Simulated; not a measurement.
**LiPd: pressure against volume**

The task here is to estimate one member of a computed series from the others.

Program: an electronic-structure code. Level of theory: DFT PBEsol, scalar-relativistic. These are calculated values, not measurements.

### Starting point

Symmetry: P-6m2, No. 187, hexagonal system. Conventional cell: a = 2.767 Å, b = 2.767 Å, c = 4.149 Å, α = 90.00°, β = 90.00°, γ = 120.00°. Li (site symmetry -6m2) is surrounded by 6 Pd at 2.62 Å and 6 Li at 2.77 Å. Pd (site symmetry -6m2) is surrounded by 6 Li at 2.62 Å and 6 Pd at 2.77 Å.

Structure file:

```cif
data_structure
_symmetry_space_group_name_H-M 'P-6m2'
_symmetry_Int_Tables_number 187
_cell_length_a 2.7670
_cell_length_b 2.7670
_cell_length_c 4.1490
_cell_angle_alpha 90.000
_cell_angle_beta 90.000
_cell_angle_gamma 120.000
_cell_volume 27.51
loop_
_atom_site_label
_atom_site_type_symbol
_atom_site_symmetry_multiplicity
_atom_site_Wyckoff_symbol
_atom_site_fract_x
_atom_site_fract_y
_atom_site_fract_z
_atom_site_occupancy
Li1 Li 1 e 0.66667 0.33333 0.00000 1
Pd1 Pd 1 b 0.00000 0.00000 0.50000 1
```

The file gives the conventional cell by its symmetry; the runs use the cell typed in the input.

Atoms are numbered in the order of the input: Li1, Pd2.

Set-up of the first run:

Input file input.yaml:

```yaml
crystal:
  lattice:
    - [2.7296025447, 0.0, 0.0]
    - [-1.3648012723, 2.363905146, 0.0]
    - [0.0, 0.0, 4.0929255586]
  atoms:
    - { symbol: Li, position: [0.6666666667, 0.3333333333, 0.0] }
    - { symbol: Pd, position: [0.0, 0.0, 0.5] }
kpoints:
  mp_grid: { grid: [14, 14, 8] }
  band_path:
    path:
      - [0.0, 0.0, 0.0]
      - [0.5, 0.0, 0.0]
      - [0.3333333333, 0.3333333333, 0.0]
      - [0.0, 0.0, 0.0]
      - [0.0, 0.0, 0.5]
      - [0.5, 0.0, 0.5]
      - [0.3333333333, 0.3333333333, 0.5]
      - [0.0, 0.0, 0.5]
      - [0.5, 0.0, 0.5]
    npoints: 5
scf:
  occupations: { method: fermi_dirac, width: 0.05 }
hamiltonian:
  xc: pbesol
  pseudopotentials: { kind: all_electron, lapw: { basis_error: 0.00025 } }
output:
  forces: true
  stress: true
  eigenvalues: true
```

Run with:

```
dft run input.yaml --threads 1 --pin off --max-ram 3072MiB --backend cpu --events-out ev --progress --plain --runs-dir out
```

Among the steps run: Volume × 0.96, LAPW; Volume × 0.96, PAW; Volume × 0.96, crystal datasets; Volume × 0.99, LAPW; Volume × 0.99, PAW; Volume × 0.99, crystal datasets; Volume × 1.02, LAPW; Volume × 1.02, PAW; Volume × 1.02, crystal datasets; Volume × 1.06, LAPW; Volume × 1.06, PAW; Volume × 1.06, crystal datasets.

One table of the session follows, with a row left open; its other results are not shown here.

It belongs to the step «Fits». 

| method | volume (Å³/atom) | pressure (GPa) |
| --- | --- | --- |
| LAPW | 13.205 | 1.93 |
| LAPW | 13.617 | -1.04 |
| LAPW | 14.030 | -3.52 |
| LAPW | 14.580 | -6.20 |
| PAW | 13.205 | 1.96 |
| PAW | 13.617 | ? |
| PAW | 14.030 | -3.49 |
| PAW | 14.580 | -6.16 |
| crystal datasets | 13.205 | 1.93 |
| crystal datasets | 13.617 | -1.04 |
| crystal datasets | 14.030 | -3.52 |
| crystal datasets | 14.580 | -6.20 |

Q: Estimate the row for PAW, 13.617 from the others.

**Answer.** pressure (GPa): -1.01. In the column «pressure (GPa)» it lies between crystal datasets, 13.617 (-1.04) and LAPW, 13.205 (1.93).

Caveats from the session: Shape and positions are held, so a fully relaxed modulus can be lower. Warnings in the runs' records: gradients without spin orbit, crystal datasets made.

Run times: 12 timed runs behind this (inputs of 2 atoms) took 4.7 to 43 s of wall time each (median 18 s), on one thread of Arm Neoverse V1. The hosts were shared, and the program was a development build.
